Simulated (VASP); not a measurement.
An input for VASP 6.6.1 (MgPd):

Contents of run.py:

```python
from ase import Atoms
from ase.calculators.vasp import Vasp
from ase.dft.bandgap import bandgap

atoms = Atoms(
    ['Pd', 'Mg'],
    cell=[[3.112402, -0.01091, -0.00491], [-0.01091, 3.129385, -0.024522], [-0.00491, -0.024522, 3.239952]],
    scaled_positions=[[0.5, 0.5, 0.5], [0.0, 0.0, 0.0]],
    pbc=True,
)
calc = Vasp(
    directory='calc',
    xc='blyp',
    pp='PBE',
    setups='recommended',
    pp_version='54',
    prec='Accurate',
    encut=400,
    ediff=1e-06,
    ismear=0,
    sigma=0.1,
    lreal=False,
    lasph=True,
    nelm=60,
    algo='Normal',
    isif=2,
    lwave=False,
    lcharg=True,
    lnoncollinear=True,
    lorbit=11,
    lsorbit=True,
    gga_compat=False,
    lmaxmix=4,
    ivdw=11,
    kpts=[6, 6, 6],
    gamma=True,
    nbands=24,
    nelect=11.0,
)
atoms.calc = calc

print('energy (eV):', atoms.get_potential_energy())
print('free energy (eV):', atoms.get_potential_energy(force_consistent=True))
efermi = calc.get_fermi_level()
print('Fermi level (eV):', efermi)
path = atoms.cell.bandpath(npoints=40, eps=1e-4)
print('path:', path.path)
calc.set(kpts=path.kpts, reciprocal=True, icharg=11, isym=0, lcharg=False)
calc.calculate(atoms)
print('gap on the path (eV):', bandgap(calc, efermi=efermi)[0])
print('direct gap on the path (eV):', bandgap(calc, efermi=efermi, direct=True)[0])
```

Potentials or basis: VASP PAW PBE potentials, release 54 (Pd, Mg).

Command:

```bash
$ python run.py
```

How does this run end?

The run stopped without a result. It printed:

Output:

```text
Traceback (most recent call last):
  ...
ase.calculators.calculator.CalculationFailed: vasp in <dir> returned an error: 1 stderr is in vasp.out
```

OUTCAR:

```text
ENCUT = 400.000000
   NELECT = 11.000000
   EDIFF = 1.00e-06
   GGA = B5
   PREC = Accurate
   ISIF = 2
   ISMEAR = 0
   LORBIT = 11
   NELM = 60
   IVDW = 11
   LASPH = .TRUE.
   LSORBIT = .TRUE.
   LNONCOLLINEAR = .TRUE.
   LREAL = .FALSE.
```

Among its messages:

```text
Unsupported xc functional, please specify VDW_S6, VDW_S8, VDW_SR and VDW_SR8 in the INCAR file. ---->  I REFUSE TO CONTINUE WITH THIS SICK JOB ... BYE!!! <----
```

Time and hardware: the BLYP+D3 band structure with spin-orbit coupling behind this (2 atoms in its input) lasted 3 s of wall time on one MPI rank of AMD EPYC 9R45 (Zen 5). The host was shared with other jobs, which can slow a run.
